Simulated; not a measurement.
# Structure relaxation of BaSiPt

These are results of DFT PBE, scalar-relativistic, plane waves, PAW, not measurements.

The start is a database structure of BaSiPt, space group P2_13 (No. 198).

The final relaxation ran on this input, with the default PAW datasets:

```yaml
crystal:
  lattice:
    - [6.69172236, 0.0, 0.0]
    - [0.0, 6.69172236, 0.0]
    - [0.0, 0.0, 6.69172236]
  atoms:
    - { symbol: Ba, position: [0.88483149, 0.88483149, 0.88483149] }
    - { symbol: Ba, position: [0.61516851, 0.11516851, 0.38483149] }
    - { symbol: Ba, position: [0.11516851, 0.38483149, 0.61516851] }
    - { symbol: Ba, position: [0.38483149, 0.61516851, 0.11516851] }
    - { symbol: Si, position: [0.59724824, 0.59724824, 0.59724824] }
    - { symbol: Si, position: [0.90275176, 0.40275176, 0.09724824] }
    - { symbol: Si, position: [0.40275176, 0.09724824, 0.90275176] }
    - { symbol: Si, position: [0.09724824, 0.90275176, 0.40275176] }
    - { symbol: Pt, position: [0.1555161, 0.1555161, 0.1555161] }
    - { symbol: Pt, position: [0.3444839, 0.8444839, 0.6555161] }
    - { symbol: Pt, position: [0.8444839, 0.6555161, 0.3444839] }
    - { symbol: Pt, position: [0.6555161, 0.3444839, 0.8444839] }
basis:
  ecutwfc: 420
kpoints:
  mp_grid: { grid: [6, 6, 6] }
hamiltonian:
  xc: pbe
scf:
  occupations: { method: gaussian, width: 0.1 }
output:
  forces: true
  stress: true
  eigenvalues: true
  write_density: true
  write_potential: true
  elf: true
  volumetric_format: npy
relax:
  adjacent_minimum: "off"
  f_tol: 0.01
  max_steps: 80
  cell: { stress_tol: 0.05 }
```

Launched as:

```bash
dft run input.yaml --threads 1 --pin off --max-ram 2560MiB --backend cpu --events-out ev --progress --plain --runs-dir out
```

The run took 81 s on 1 thread of AMD EPYC 9R45 96-Core Processor (Zen 5), on a shared host, peak memory 0.81 GiB.

End of the output:

```
SCF converged after 5 iterations
Free energy (F): -76445.123729 eV
Harris-Foulkes:  -76445.123729 eV  (|F-HF|=0.00e0)
Internal energy: -76445.109274 eV  (E = F + TS)
E sigma→0 (E₀):  -76445.116501 eV
Entropy (-TS):   -0.014454 eV (-1.205 meV/atom)
Fermi energy:    11.367099 eV
--- Per-component energies (eV) ---
  E_band       = -1360.355815
  E_kinetic    = 3395.361155
  E_local      = -12046.391752  (includes V_loc(G=0)·N_el)
  E_nonlocal   = 1123.619335
  E_hartree    = 4714.226923
  E_xc         = -1947.607843
  E_vxc        = -1950.538792  (∫ρ·V_xc dr)
  E_paw        = -60770.383386  (= ΣΔE_a)
  E_vpaw       = -1310.860466  (= ΣTr[D̂ρ^β])
  E_aug_tail   = 0.000852  (compensation charges beyond the density's cutoff)
  E_ewald      = -10913.934558
  E_smearing   = -0.014454  (= −TS)
  E_closure    = 0.000000  (closes the sum)
  Σ components = -76445.123729   (vs F -76445.123729, Δ=0.00e0)
--- Forces (eV/Å), atoms counted from 1 ---
  atom   1  Ba    -0.00118730    -0.00118730    -0.00118730
  atom   2  Ba     0.00118730     0.00118730    -0.00118730
  atom   3  Ba     0.00118730    -0.00118730     0.00118730
  atom   4  Ba    -0.00118730     0.00118730     0.00118730
  atom   5  Si    -0.00064387    -0.00064387    -0.00064387
  atom   6  Si     0.00064387     0.00064387    -0.00064387
  atom   7  Si     0.00064387    -0.00064387     0.00064387
  atom   8  Si    -0.00064387     0.00064387     0.00064387
  atom   9  Pt    -0.00004437    -0.00004437    -0.00004437
  atom  10  Pt     0.00004437     0.00004437    -0.00004437
  atom  11  Pt     0.00004437    -0.00004437     0.00004437
  atom  12  Pt    -0.00004437     0.00004437     0.00004437
  max |Σ_I F_I| component: 2.24e-17 eV/Å
--- Stress (GPa, compression-positive) ---
       -0.000122       0.000000       0.000000
        0.000000      -0.000122       0.000000
        0.000000       0.000000      -0.000122
  P = ⅓ Tr σ = -0.0001 GPa (-0.001 kbar)
--- Relaxed structure (3 steps of the walk, 3 accepted, 1 SCFs on fresh bases) ---
  F+E_penalty+E_count = -76445.12372856 eV   max|allowed force component| = 1.187e-3 eV/Å   (the final SCF, on the basis selected at the relaxed cell)
  cell:  # Å, volume = 301.5231 Å³
    - [6.705639, 0.000000, 0.000000]
    - [0.000000, 6.705639, 0.0]
    - [0.000000, 0.0, 6.705639]
  atoms:
    - { symbol: Ba, position: [0.885268, 0.885268, 0.885268] }
    - { symbol: Ba, position: [0.614732, 0.114732, 0.385268] }
    - { symbol: Ba, position: [0.114732, 0.385268, 0.614732] }
    - { symbol: Ba, position: [0.385268, 0.614732, 0.114732] }
    - { symbol: Si, position: [0.596385, 0.596385, 0.596385] }
    - { symbol: Si, position: [0.903615, 0.403615, 0.096385] }
    - { symbol: Si, position: [0.403615, 0.096385, 0.903615] }
    - { symbol: Si, position: [0.096385, 0.903615, 0.403615] }
    - { symbol: Pt, position: [0.155995, 0.155995, 0.155995] }
    - { symbol: Pt, position: [0.344005, 0.844005, 0.655995] }
    - { symbol: Pt, position: [0.844005, 0.655995, 0.344005] }
    - { symbol: Pt, position: [0.655995, 0.344005, 0.844005] }
```

Absolute energies hang on the potentials; compare differences alone.

The result has space group P2_13 (No. 198). Around Ba lie 1 Pt at 3.14 Å, 4 Si at 3.36–3.53 Å and 3 Pt at 3.45 Å (next Si at 3.76 Å); Si has 3 Pt at 2.40 Å; Pt has 3 Si at 2.40 Å.

Against the elements it lies at -0.97 eV/atom. Formation energies are uncorrected and refer to the elements' standard structures at the same level.

The k mesh leaves about 4 meV/atom of noise in metals. Spin–orbit coupling is left out.

Symmetry constrained the relaxation, so the result can be a saddle point.